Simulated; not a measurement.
A relaxation computed with an electronic-structure code, from input to last step.

```yaml
crystal:
  lattice:
    - [3.0768272875, 0.0, 0.0]
    - [-1.5384136437, 2.664610594, 0.0]
    - [0.0, 0.0, 3.2949207121]
  atoms:
    - { symbol: Nb, position: [0.0, 0.0, 0.0] }
    - { symbol: B, position: [0.3333333333, 0.6666666667, 0.5] }
    - { symbol: B, position: [0.6666666667, 0.3333333333, 0.5] }
basis:
  ecutwfc: 420
kpoints:
  mp_grid: { grid: [15, 15, 12] }
hamiltonian:
  xc: pbe
scf:
  occupations: { method: gaussian, width: 0.1 }
output:
  forces: true
  stress: true
  eigenvalues: true
relax:
  adjacent_minimum: "off"
  f_tol: 0.01
  max_steps: 30
  cell: { stress_tol: 0.1, fix: [volume] }
```

```bash
dft run input.yaml --threads 1 --pin off --max-ram 2560MiB --backend cpu --events-out ev --progress --plain --runs-dir out
```

These are results of DFT PBE, scalar-relativistic, plane waves, PAW, not measurements.

The volume is held at 0.97 times that of the relaxed cell.

Of 3 frames 3 are shown, positions in Å and forces in eV/Å; the SCF threshold varies from step to step. Steps run on the plane waves of an earlier cell, with a Pulay correction in the pressure. The basis is chosen afresh for the last frame, the zero of the energies, and at times for earlier ones too; energy and pressure step there, also at an unchanged geometry.

```xyz
3
Lattice="3.0768 0.0000 0.0000 -1.5384 2.6646 0.0000 0.0000 0.0000 3.2949" Properties=species:S:1:pos:R:3:forces:R:3 pbc="T T T" step=1 free_energy_over_end_meV_per_atom=0.04 pressure_GPa=9.31
Nb    0.0000    0.0000    0.0000    0.0000    0.0000    0.0000
B     0.0000    1.7764    1.6475    0.0000    0.0000    0.0000
B     1.5384    0.8882    1.6475    0.0000    0.0000    0.0000
3
Lattice="3.0795 0.0000 0.0000 -1.5397 2.6669 0.0000 0.0000 0.0000 3.2892" Properties=species:S:1:pos:R:3:forces:R:3 pbc="T T T" step=2 free_energy_over_end_meV_per_atom=0.00 pressure_GPa=9.26
Nb    0.0000    0.0000    0.0000    0.0000    0.0000    0.0000
B     0.0000    1.7779    1.6446    0.0000    0.0000    0.0000
B     1.5397    0.8890    1.6446    0.0000    0.0000    0.0000
3
Lattice="3.0795 0.0000 0.0000 -1.5397 2.6669 0.0000 0.0000 0.0000 3.2892" Properties=species:S:1:pos:R:3:forces:R:3 pbc="T T T" step=3 free_energy_over_end_meV_per_atom=0.00 pressure_GPa=9.26
Nb    0.0000    0.0000    0.0000    0.0000    0.0000    0.0000
B     0.0000    1.7779    1.6446    0.0000    0.0000    0.0000
B     1.5397    0.8890    1.6446    0.0000    0.0000    0.0000
```

The run took 9.2 s on 1 thread of Intel(R) Xeon(R) 6975P-C (Granite Rapids), on a shared host, peak memory 0.43 GiB.